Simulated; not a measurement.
The system is MnPt.

```xyz
2
Lattice="2.8300 0.0000 0.0000 0.0000 2.8300 0.0000 0.0000 0.0000 3.6600" Properties=species:S:1:pos:R:3 pbc="T T T"
Pt    1.4150    1.4150    1.8300
Mn    0.0000    0.0000    0.0000
```

Base run:

```yaml
Program: an electronic-structure code
Functional: LDA
Potentials_or_basis: all-electron LAPW, relativistic spinors
Cutoff: 266 eV
Density_cutoff: 1063 eV
Basis_error_allowed: 0.001 eV/atom
k_mesh: 7 × 7 × 5
Occupations: fermi-dirac, width 0.05 eV
Spin: non-collinear spin, ferromagnetic start, spin-orbit coupling
Starting_moments: "[[0.0, 0.0, 0.0], [4.0, 0.0, 0.0]] μB"
```

Its results: pressure -12.1 GPa; net moment 3.96 μB per cell.

Q: The run is repeated on the same cell with these changes: functional from LDA to PBEsol. What comes out?

A: Pressure -5.2 GPa; net moment 4.07 μB per cell.

PBEsol binds less tightly than LDA, so the same cell stands under more pressure.

Caveats: the k mesh is thin for a metal, which can move the energy by tens of meV per atom; the magnetic state may not be the lowest.

Not every run made on this cell is shown here.

Wall-clock times with 2 atoms in the input: LDA band structure with spin-orbit coupling, 2.1 min on 2 threads of Arm Neoverse V2; PBEsol band structure with spin-orbit coupling, 2.6 min on 2 threads of Arm Neoverse V1. This isn't a like-for-like benchmark. The hosts were shared, and the program was a development build.
